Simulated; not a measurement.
## AlRh under changes of volume

One of the cells (13.196 Å³/atom); the others are scaled copies at fixed shape and fractional positions:

```
Rh Al
1.0
     2.97732    0.00000    0.00000
     0.00000    2.97732    0.00000
     0.00000    0.00000    2.97732
Rh Al
1 1
Direct
  0.50000 0.50000 0.50000
  0.00000 0.00000 0.00000
```

The cell comes from a database or a generator and needn't be the stable form of this composition.

```yaml
Program: an electronic-structure code
Functional: LDA
Potentials_or_basis: all-electron LAPW, scalar-relativistic
Cutoff: 246 eV (chosen from the basis error)
Basis_error_allowed: 0.001 eV/atom
k_mesh: 9 × 9 × 9
Occupations: fermi-dirac, width 0.05 eV
Spin: no spin polarisation
```

```csv
volume (Å³/atom),energy over the lowest point (meV/atom),pressure (GPa)
12.404,?,?
12.668,0.41,2.7
12.932,0.00,-2.0
13.196,6.85,-6.2
13.460,20.23,-9.9
13.724,39.39,-13.2
13.988,63.73,-16.2
```

Task: What does the run at 12.404 Å³/atom give?

Result: Energy over the lowest point 8.98 meV/atom; pressure 7.9 GPa.

Worked out: A Birch-Murnaghan fit of order 3 (a polynomial in V^(-2/3)) to the other rows has its minimum at 12.81 Å³/atom with B0 = V·E''(V) = 226 GPa and B' = 4.5. It gives 9.00 meV/atom at 12.404 Å³/atom, against the run's 8.98, and -dE/dV = 7.9 GPa, against 7.9.

Energies are extrapolated to zero smearing.

Run times: 7 timed runs behind this (LDA single point; inputs of 2 atoms) needed 6.4 to 7.2 s of wall time each (median 6.9 s), on one thread of Arm Neoverse V1. Launch command: `dft run input.yaml --threads 1 --pin off --max-ram 3072MiB --backend cpu --events-out ev --progress --plain --runs-dir out`. The hosts were shared, and the program was a development build.
